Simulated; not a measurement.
## MoS2: equation of state with RPBE+D3(BJ)

MoS2:

```
Mo S
1.0
     3.16900    0.00000    0.00000
    -1.58450    2.74443    0.00000
     0.00000    0.00000   12.32400
Mo S
2 4
Direct
  0.66667 0.33333 0.75000
  0.33333 0.66667 0.25000
  0.66667 0.33333 0.37700
  0.33333 0.66667 0.87700
  0.66667 0.33333 0.12300
  0.33333 0.66667 0.62300
```

```yaml
Program: an electronic-structure code
Task: equation of state
Functional: RPBE
Dispersion: D3(BJ)
Potentials_or_basis: built-in PAW
Cutoff: 420 eV
Density_cutoff: 1680 eV
k_mesh: 10 × 10 × 3
Occupations: fermi-dirac, width 0.05 eV
Spin: no spin polarisation
```

```json
{
 "Equilibrium volume": "16.23 Å³/atom (rough: see the caveat)",
 "Bulk modulus at fixed shape and positions": "190 GPa (rough)"
}
```

Energy against volume, from the lowest point:
```
volume (Å³/atom)  energy (meV/atom)
          16.792               0.00
          17.149              17.02
          17.507              40.90
          17.864              70.88
          18.221             106.28
          18.578             146.48
          18.936             190.94
```

All runs of the series together: 23 s on 2 threads of Arm Neoverse V1, with other jobs on the host.

Caveat: the potentials were made for another functional, which shifts forces and pressure; the minimum lies near or beyond the end of the volumes run; the cell was scaled at fixed shape and fractional positions, which overstates the stiffness of a crystal with free parameters, most of all of layers and chains.
